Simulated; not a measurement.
AlN with vanadium replacing Al: field gradients at two levels of theory

Cell: a supercell of AlN (wurtzite type, P6_3mc) built from a COD entry, with the ions relaxed around the defect (PBE).

```
V Al N
1.0
     6.22600    0.00000    0.00000
    -3.11300    5.39187    0.00000
     0.00000    0.00000    9.96200
V Al N
1 15 16
Direct
  0.16667 0.33333 0.99571
  0.16667 0.33333 0.50035
  0.16223 0.83111 0.00260
  0.16602 0.83301 0.49973
  0.66889 0.33777 0.00260
  0.66699 0.33398 0.49973
  0.66889 0.83111 0.00260
  0.66699 0.83301 0.49973
  0.33504 0.16496 0.25148
  0.33394 0.16606 0.74574
  0.33504 0.67008 0.25148
  0.33394 0.66789 0.74574
  0.82992 0.16496 0.25148
  0.83211 0.16606 0.74574
  0.83333 0.66667 0.25230
  0.83333 0.66667 0.74897
  0.16667 0.33333 0.18680
  0.16667 0.33333 0.69273
  0.16632 0.83316 0.19134
  0.16647 0.83323 0.69142
  0.66684 0.33368 0.19134
  0.66677 0.33353 0.69142
  0.66684 0.83316 0.19134
  0.66677 0.83323 0.69142
  0.33294 0.16706 0.44124
  0.33404 0.16596 0.94061
  0.33294 0.66588 0.44124
  0.33404 0.66808 0.94061
  0.83412 0.16706 0.44124
  0.83192 0.16596 0.94061
  0.83333 0.66667 0.44187
  0.83333 0.66667 0.94082
```

Sites (sets of like atoms) are named by element and the number of their first atom in this list.

First run. The numbers come from a DFT calculation (PBE, plane waves and PAW, scalar-relativistic, collinear spin, 420 eV cutoff, Γ-centred 4×4×2 k-points, Fermi–Dirac smearing 0.01 eV, cell charge +1). Start moments as typed (μB): 1 on each V, none on the rest.

| site | atom | V_zz (10²¹ V/m²) | η | m (μB) |
| --- | --- | --- | --- | --- |
| V | 1 | 0.39 | 0.00 | 0.73 |
| Al3 | 3 | 0.99 | 0.94 | 0.00 |
| Al7 | 7 | 0.99 | 0.94 | 0.00 |
| Al9 | 9 | 1.04 | 0.29 | 0.00 |
| Al11 | 11 | 1.04 | 0.29 | 0.00 |
| Al10 | 10 | 2.09 | 0.07 | 0.00 |
| Al12 | 12 | 2.09 | 0.07 | 0.00 |
| N17 | 17 | 0.17 | 0.00 | -0.01 |
| N19 | 19 | 0.092 | 0.67 | 0.00 |
| N23 | 23 | 0.092 | 0.67 | 0.00 |
| N20 | 20 | 0.12 | 0.69 | 0.00 |
| N26 | 26 | -0.29 | 0.88 | -0.01 |
| N28 | 28 | -0.29 | 0.88 | -0.01 |
| N32 | 32 | -0.23 | 0.00 | 0.00 |

Second run. The same atoms and settings, except that a Hubbard term is added (U = 3.1 eV on V d).

**Question.** What does the second run give?

**Answer.** 

| site | atom | V_zz | η | change of V_zz | m (μB) |
| --- | --- | --- | --- | --- | --- |
| V | 1 | 9.90 | 0.24 | – | 0.78 |
| Al3 | 3 | -0.82 | 0.95 | – | 0.00 |
| Al7 | 7 | -1.03 | 0.83 | – | 0.00 |
| Al9 | 9 | 1.11 | 0.30 | +0.07 | 0.00 |
| Al11 | 11 | 0.93 | 0.32 | -0.11 | 0.00 |
| Al10 | 10 | 2.19 | 0.07 | +0.10 | 0.00 |
| Al12 | 12 | 1.94 | 0.09 | -0.15 | 0.00 |
| N17 | 17 | -0.91 | 0.43 | – | -0.01 |
| N19 | 19 | 0.12 | 0.73 | +0.03 | 0.00 |
| N23 | 23 | 0.040 | 0.01 | – | 0.00 |
| N20 | 20 | 0.14 | 0.57 | +0.02 | 0.00 |
| N26 | 26 | 0.33 | 0.89 | +0.62 | -0.02 |
| N28 | 28 | -0.79 | 0.88 | -0.50 | -0.01 |
| N32 | 32 | -0.21 | 0.45 | +0.02 | 0.00 |

The largest change of V_zz along a kept axis is on N26, from -0.29 to 0.33. The whole tensor moves most on V, by 9.91 along its most changed direction. Small gradients that grow severalfold: V (0.39 to 9.90). In per cent, |V_zz| changes by -7 to +5 on Al (all sites that start above 2). Where |V_zz| stays above 0.1 and the axes keep their order, η moves most on N32, from 0.00 to 0.45. V_zz changes sign on N26 (same axis). On Al3, Al7, V, N17, N23 the largest principal value lies along another axis in the second run, so the two V_zz can't be compared directly. The table leaves out 10 of the 24 sites, with |V_zz| up to 0.90; their tensors move by 0.05 at most along any direction. The statements above cover all sites. The first run finds no gap above 0.1 eV, the second does.

The defect repeats with the cell of 32 atoms, so it feels its images: sites between two images don't show the values beside a lone defect, and zeros or small values of η there can come from the images' arrangement. Al and N carry a gradient in the pure host already, so the values there aren't the defect's effect alone. A uniform background compensates the cell's charge.
For the first run: The centre was started off its lattice site, so that it could distort. The defect cell has no gap above 0.1 eV on its mesh, so the values can hang on the smearing and the k-mesh. The cell keeps the host's lattice, and with the defect in it the PBE pressure is 7 GPa (in a charged cell this depends on the convention for the mean potential).
For the second run: The electronic state that the run reached has lower symmetry than the atoms (orbital or charge order), so like atoms can differ and cubic sites can carry a gradient. The cell keeps the host's lattice, and with the defect in it the PBE+U pressure is 8 GPa (in a charged cell this depends on the convention for the mean potential).

Run times: of two timed runs behind this (inputs of 32 atoms), the shorter took 70 s of wall time and the longer 5.2 min, on 4 threads of AMD EPYC 7B13 (Zen 3). Launch command: `dft run input.yaml --threads 4 --pin off --max-ram 8192MiB --backend cpu --events-out ev --progress --plain --runs-dir out`. The machines were shared, and the program was a development build.
